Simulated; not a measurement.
The system is CuO.

```
Cu O
1.0
     2.30558   -1.72961    0.07281
     2.31576    1.74354    0.04815
    -0.70809   -0.03897    5.12907
Cu O
2 2
Direct
  0.01425 0.47965 0.06043
  0.47088 0.15407 0.47412
  0.56927 0.29603 0.26394
  0.44560 0.57025 0.70150
```

The cell isn't the ideal one: all atoms moved at random, sigma 0.25 Å a component, cell strained at random, sigma 0.03.

Base run:

- Program: an electronic-structure code
- Functional: PBE
- Potentials or basis: built-in PAW
- Cutoff: 420 eV (not typed: the program's choice for these potentials)
- k mesh: 10 × 10 × 5
- Occupations: fermi-dirac, width 0.05 eV
- Spin: no spin polarisation
- Hubbard terms: Cu d U = 4 eV

Its results: band gap on the k mesh none (metal or under the smearing width); pressure 99.2 GPa; largest force 42.585 eV/Å.

Question: The run is repeated on the same cell with these changes: hubbard terms from Cu d U = 4 eV to Cu d U = 6 eV. What comes out?

Answer: Band gap on the k mesh none (metal or under the smearing width); pressure 100.4 GPa; largest force 42.842 eV/Å.

Caveats: the cell as given lies far from equilibrium; the run has no spin polarisation; U without spin polarisation on a metal has little footing; forces of over 1 eV/Å show positions far from the minimum, so gaps and moduli don't describe the material at rest.

Timing: of two timed runs behind this (PBE+U band structure; inputs of 4 atoms), the shorter took 36 s of wall time and the longer 37 s, on 2 threads of Intel Xeon Platinum 8259CL (Skylake/Cascade Lake). Launch command: `dft run input.yaml --threads 2 --pin off --max-ram 5632MiB --backend cpu --events-out ev --progress --plain --runs-dir out`. The hosts were shared, and the program was a development build.
